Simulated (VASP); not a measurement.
Crystal: MnO.

```
Mn O
1.0
     0.00000    2.22200    2.22200
     2.22200    0.00000    2.22200
     2.22200    2.22200    0.00000
Mn O
1 1
Direct
  0.00000 0.00000 0.00000
  0.50000 0.50000 0.50000
```

Base run:

- Program: VASP 6.6.1
- Functional: LDA
- Potentials or basis: VASP PAW LDA potentials, release 64 (Mn_pv, O)
- Cutoff: 520 eV
- k mesh: 7 × 7 × 7
- Occupations: gaussian, width 0.05 eV
- Spin: no spin polarisation
- Hubbard terms: Mn d U = 5 eV

Its results: band gap on the k mesh none (metal or under the smearing width); pressure -39.1 GPa.

Problem. After a change of settings the same cell gave: band gap on the k mesh none (metal or under the smearing width); pressure -38.9 GPa; net moment 1.00 μB per cell; site moments Mn +1.01; O +0.00 μB. Which change was it?
A. spin from no spin polarisation to collinear spin, zero start; further incar settings from ALGO = Fast; EDIFF = 1e-06; NBANDS = 16 to ALGO = Normal; EDIFF = 1e-06
B. spin from no spin polarisation to collinear spin, random start; further incar settings from ALGO = Fast; EDIFF = 1e-06; NBANDS = 16 to ALGO = Fast; EDIFF = 1e-06
C. spin from no spin polarisation to collinear spin, ferromagnetic start; further incar settings from ALGO = Fast; EDIFF = 1e-06; NBANDS = 16 to ALGO = Normal; EDIFF = 1e-06

Solution. A.

Caveats: the pressure on the cell as given is tens of GPa; an odd number of electrons without spin polarisation forces a metal (some runs); a magnetic or distorted state may lie lower (some runs); U without spin polarisation on a metal has little footing (some runs); a cell with one magnetic atom can't hold antiferromagnetic order, which such compounds often take (some runs).

Run times: 4 timed runs behind this (LDA+U single point; inputs of 2 atoms) needed 5.1 to 8.6 s of wall time each, on one MPI rank of Intel Xeon Platinum 8559C (Emerald Rapids). Launch command: `mpirun -np 1 vasp_std > vasp.out`. The hosts were shared with other jobs.
